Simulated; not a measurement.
**MnIr (P4/mmm), a vibration from a frozen displacement**

Level of theory: DFT PBEsol, scalar-relativistic, plane waves, PAW. Cutoff 420 eV, Γ-centred 18×18×14 k-points, Gaussian smearing of 0.15 eV. Spin–orbit coupling is left out, which matters for the heavy elements here. Collinear spins, started from moments 3.0, 0.0 μB in atom order; the magnetic state may not be the lowest. Energies are free energies at this smearing, counted from the undisturbed cell; pressure is positive in compression.

Reference structure (as given, not relaxed at this level; it stands at -20.3 GPa, and it needn't be the usual structure):

```yaml
crystal:
  lattice:
    - [2.72590, 0.00000, 0.00000]
    - [0.00000, 2.72590, 0.00000]
    - [0.00000, 0.00000, 3.64300]
  atoms:
    - { symbol: Mn, position: [0.50000, 0.50000, 0.50000] }
    - { symbol: Ir, position: [0.00000, 0.00000, 0.00000] }
```

Every Mn atom is moved by x along the Cartesian unit vector (0.000, 1.000, 0.000); the cell and all other atoms stay fixed. The cell's volume is 27.07 Å³; the moved atoms weigh 54.938 u together and the others 192.217 u. Some rows repeat others by symmetry and weren't run.

| x (Å) | ΔE (meV/cell) | total force on the moved atoms along the move (eV/Å) | pressure (GPa) |
| --- | --- | --- | --- |
| -0.1000 | 18.96 | 0.3803 | -20.1234 |
| -0.0875 | 14.51 | 0.3321 | -20.1767 |
| -0.0750 | 10.65 | 0.2843 | -20.2202 |
| -0.0625 | 7.40 | 0.2368 | -20.2557 |
| -0.0500 | 4.73 | 0.1894 | -20.2839 |
| -0.0375 | 2.66 | 0.1420 | -20.3050 |
| -0.0250 | 1.18 | 0.0947 | -20.3197 |
| -0.0125 | 0.30 | 0.0474 | -20.3284 |
| 0.0000 | 0.00 | 0.0000 | -20.3309 |
| 0.0125 | 0.30 | -0.0474 | -20.3284 |
| 0.0250 | 1.18 | -0.0947 | -20.3197 |
| 0.0375 | 2.66 | -0.1420 | -20.3050 |
| 0.0500 | 4.73 | -0.1894 | -20.2839 |
| 0.0625 | 7.40 | -0.2368 | -20.2557 |
| 0.0750 | 10.65 | -0.2843 | -20.2202 |
| 0.0875 | 14.51 | -0.3321 | -20.1767 |
| 0.1000 | 18.96 | -0.3803 | -20.1234 |

**Question.** What frequency belongs to this motion?

**Answer.** The force constant is k = −dF/dx = 3.792 eV/Å², from the parabola through x = -0.0125, 0 and 0.0125. In every cell the moved atoms swing against the rest, so the mass is μ = m₁m₂/(m₁ + m₂) = 42.726 u, and ν̃ = 521.5 cm⁻¹ × √(|k|/μ) = 155 cm⁻¹, at this cell's pressure of -20.3 GPa. To first order in x, and within 1 %, the force on every atom lies along the move and, within each of the two groups, in proportion to the atom's mass, so this is itself a mode at the zone centre of this cell.

**Question.** How far does the harmonic law reach?

**Answer.** At x = -0.100 Å, kx²/2 = 18.96 meV against the computed 18.96 meV (-0.0 %): the well is still close to harmonic there.

In a metal these slopes depend on the k mesh and the smearing.

Run times: 9 of the runs behind this (PBEsol single point; inputs of 2 atoms) needed 29 to 85 s of wall time each (median 80 s), on one thread of Intel Xeon 6975P-C (Granite Rapids). Launch command: `dft run input.yaml --threads 1 --pin off --max-ram 2560MiB --backend cpu --events-out ev --progress --plain --runs-dir out`. The hosts were shared with other jobs. The program was a development build.
